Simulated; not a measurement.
Set up this calculation, as the native input.

```
Task                : band structure
Functional          : r2SCAN
Potentials or basis : all-electron LAPW, scalar-relativistic
Cutoff              : 259 eV (chosen from the basis error)
Basis error allowed : 0.002 eV/atom
k mesh              : 7 × 7 × 7
Occupations         : fermi-dirac, width 0.05 eV
Spin                : no spin polarisation
```

Crystal: BaLiF3.

```xyz
5
Lattice="3.9886 0.0000 0.0000 0.0000 3.9886 0.0000 0.0000 0.0000 3.9886" Properties=species:S:1:pos:R:3 pbc="T T T"
Ba    0.0000    0.0000    0.0000
F     1.9943    0.0000    1.9943
F     1.9943    1.9943    0.0000
F     0.0000    1.9943    1.9943
Li    1.9943    1.9943    1.9943
```

The cell comes from a database or a generator and needn't be the stable form of this composition.

These files were run (other wordings do the same):

input.yaml

```yaml
crystal:
  lattice:
    - [3.98858164, 0.0, 0.0]
    - [0.0, 3.98858164, 0.0]
    - [0.0, 0.0, 3.98858164]
  atoms:
    - { symbol: Ba, position: [0.0, 0.0, 0.0] }
    - { symbol: F, position: [0.5, 0.0, 0.5] }
    - { symbol: F, position: [0.5, 0.5, 0.0] }
    - { symbol: F, position: [0.0, 0.5, 0.5] }
    - { symbol: Li, position: [0.5, 0.5, 0.5] }
kpoints:
  mp_grid: { grid: [7, 7, 7] }
  band_path:
    path:
      - [0.0, 0.0, 0.0]
      - [0.0, 0.5, 0.0]
      - [0.5, 0.5, 0.0]
      - [0.0, 0.0, 0.0]
      - [0.5, 0.5, 0.5]
      - [0.0, 0.5, 0.0]
    npoints: 6
scf:
  occupations: { method: fermi_dirac, width: 0.05 }
hamiltonian:
  xc: r2scan
  pseudopotentials: { kind: all_electron, lapw: { basis_error: 0.002 } }
output:
  forces: true
  stress: true
  eigenvalues: true
```

Potentials or basis: all-electron LAPW, scalar-relativistic.

Run with:

```console
$ dft run input.yaml --threads 4 --pin off --max-ram 12288MiB --backend cpu --events-out ev --progress --plain --runs-dir out
```

Results of the run:

```
Pressure                : -0.4 GPa
Band gap on the k mesh  : 7.39 eV, direct
Band gap along the path : 7.39 eV, direct
```

Caveat: spin-orbit coupling is left out, which moves the levels of the heavy elements.

Wall time 6.1 s on 4 threads of Arm Neoverse V1, on a shared host, peak memory 0.41 GiB.
